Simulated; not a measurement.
Cell and atoms are relaxed with the symmetry kept. Start:

```
Al Ni C
1.0
     3.67038    0.00000    0.00000
     0.00000    3.67038    0.00000
     0.00000    0.00000   14.04846
Al Ni C
4 12 1
Direct
  0.00000 0.00000 0.86161
  0.00000 0.00000 0.13839
  0.00000 0.00000 0.37828
  0.00000 0.00000 0.62172
  0.50000 0.50000 0.86842
  0.50000 0.50000 0.13158
  0.50000 0.50000 0.37517
  0.50000 0.50000 0.62483
  0.50000 0.00000 0.00000
  0.50000 0.00000 0.25478
  0.50000 0.00000 0.50000
  0.50000 0.00000 0.74522
  0.00000 0.50000 0.00000
  0.00000 0.50000 0.25478
  0.00000 0.50000 0.50000
  0.00000 0.50000 0.74522
  0.50000 0.50000 0.00000
```

All numbers below come from an electronic-structure code, DFT PBE, scalar-relativistic, plane waves, PAW.

Settings: cutoff 420 eV, Γ-centred mesh 10×10×4 on the computed 17-atom cell, Gaussian smearing of 0.10 eV; collinear spin from starting moments 0 0 0 0 0 0 0.16 0.16 0 0 0.15 0 0 0 0.15 0 0 μB.

Question: What does it relax to?

Answer: The volume rises by 0.07 Å³/atom to 11.20 Å³/atom, and the energy falls by 1.1 meV/atom. The cell ends with a moment of 0.75 μB (only this magnetic start was tried). Final structure:
```xyz
17
Lattice="3.6781 0.0000 0.0000 0.0000 3.6781 0.0000 0.0000 0.0000 14.0717" Properties=species:S:1:pos:R:3 pbc="T T T"
Al    0.0000    0.0000   12.0964
Al    0.0000    0.0000    1.9753
Al    0.0000    0.0000    5.3513
Al    0.0000    0.0000    8.7204
Ni    1.8390    1.8390   12.2082
Ni    1.8390    1.8390    1.8634
Ni    1.8390    1.8390    5.3082
Ni    1.8390    1.8390    8.7634
Ni    1.8390    0.0000    0.0000
Ni    1.8390    0.0000    3.6148
Ni    1.8390    0.0000    7.0358
Ni    1.8390    0.0000   10.4569
Ni    0.0000    1.8390    0.0000
Ni    0.0000    1.8390    3.6148
Ni    0.0000    1.8390    7.0358
Ni    0.0000    1.8390   10.4569
C     1.8390    1.8390    0.0000
```

Course of the relaxation (steps run on the plane waves of an earlier cell, and the basis is chosen afresh near the end, so energy and pressure can step there; trial steps that raised the energy were taken back; energies are free energies):

```
step E − E_final (meV/atom) largest force component (eV/Å) P (GPa) V (Å³/atom)
   1                     1.1                           0.140     1.16        11.13
   2                     0.3                           0.079     0.52        11.17
   3                     0.0                           0.021     0.05        11.20
   4                     0.0                           0.008    -0.04        11.20
   5                     0.0                           0.001     0.00        11.20
   6                     0.0                           0.001     0.00        11.20
```

Cost: 1 run of about 49 core-minutes, on Intel Xeon Platinum 8488C (Sapphire Rapids) (shared hosts).